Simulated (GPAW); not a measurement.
Runs of GPAW 26.7.0 on CaO. The structure is cubic, space group Fm-3m (No. 225). Conventional cell: a = 4.807 Å, b = 4.807 Å, c = 4.807 Å, α = 90.00°, β = 90.00°, γ = 90.00°. Ca (site symmetry m-3m) is surrounded by 6 O at 2.40 Å. O (site symmetry m-3m) has 6 Ca at 2.40 Å as nearest neighbours. The cell is a database's computed one.

| task | level | potentials or basis | cell | k mesh | cutoff (eV) | smearing | response ecut | frequency | extrapolate | qp bands | integrate gamma | gap on the mesh (eV) | pressure (GPa) |
| --- | --- | --- | --- | --- | --- | --- | --- | --- | --- | --- | --- | --- | --- |
| relaxation of cell and atoms | PBEsol | PAW data sets generated in the run's folder for this functional, pw | relaxed to 20 GPa | 10 × 10 × 10 | 800 | fermi-dirac 0.05 eV | - | - | - | - | - | 3.48 | 20.0 |
| relaxation of cell and atoms | PBEsol | PAW data sets generated in the run's folder for this functional, pw | relaxed to 30 GPa | 10 × 10 × 10 | 800 | fermi-dirac 0.05 eV | - | - | - | - | - | (a) | 30.0 |
| single point | PBE | GPAW PAW data sets (gpaw-data 1.2.1), pw | as given | 8 × 8 × 8 | 600 | fermi-dirac 0.05 eV | - | - | - | - | - | (b) | -1.1 |
| relaxation of cell and atoms | PBEsol | PAW data sets generated in the run's folder for this functional, pw | relaxed to 10 GPa | 10 × 10 × 10 | 800 | fermi-dirac 0.05 eV | - | - | - | - | - | 3.54 | 9.9 |

Alike in all rows: no spin polarisation.

**Question.** Fill in the values left out.

**Answer.** (a) 3.43; (b) 3.69.

Caveats: the real-space grid changes only in steps as the cell moves (some runs); the cutoff is short for stress and forces, so pressures can be off by a GPa or more (some runs).

A k mesh can miss the band edges.

Wall-clock times with 2 atoms in the input: PBE single point, 7.8 s on one thread of Arm Neoverse V2; PBEsol cell relaxation (3 runs), 83 s to 1.7 min each on one thread of Arm Neoverse V1. This isn't a like-for-like benchmark. The hosts were shared with other jobs, which can slow a run.
